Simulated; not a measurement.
The calculation used DFT PBE, scalar-relativistic, plane waves, PAW, and for the lanthanide a 4f-in-core norm-conserving potential. All cells share a 770 eV cutoff and Γ-centred k meshes spaced at most about 0.3 Å⁻¹ (about 0.25 or finer for metals, 2π included). No spin polarisation.

These are static total energies at zero pressure.

Problem. Order these relaxed structures of ErBi by energy, lowest first, with the energy over the lowest of them.
A.

```
Er Bi
1.0
     3.86069    0.00000    0.00000
     0.00000    3.86069    0.00000
     0.00000    0.00000    3.86069
Er Bi
1 1
Cartesian
  1.9303 1.9303 1.9303
  0.0000 0.0000 0.0000
```

B.

```
Er Bi
1.0
     4.43132    0.00000    0.00000
    -2.21566    3.83763    0.00000
     0.00000    0.00000    7.46971
Er Bi
2 2
Cartesian
  0.0000 0.0000 0.0000
  0.0000 0.0000 3.7349
  0.0000 2.5584 1.8674
  2.2157 1.2792 5.6023
```

Solution. B (0 meV/atom), A (246 meV/atom). Forms: B nickel arsenide type, P6_3/mmc; A caesium chloride type, Pm-3m. Counting all near atoms (those within 1.25 times the shortest distance at each site; a plus sign parts nearer from farther groups): B has Er 6+2, Bi 6; A has Er 8+6, Bi 8+6. Both come from invented guesses. The lowest form computed isn't among them: it has the rock salt type, space group Fm-3m (No. 225), 30.9 Å³/atom, is reached from a Materials Project cell and lies 32 meV/atom below the best shown.

Spin–orbit coupling, which can matter for Bi, is left out. Cells relaxed within their symmetry can be saddle points. Some candidate types were left out of the draw beforehand, so a known form may be missing.

The lanthanide is trivalent by construction, without f bands, f moments or other valences.
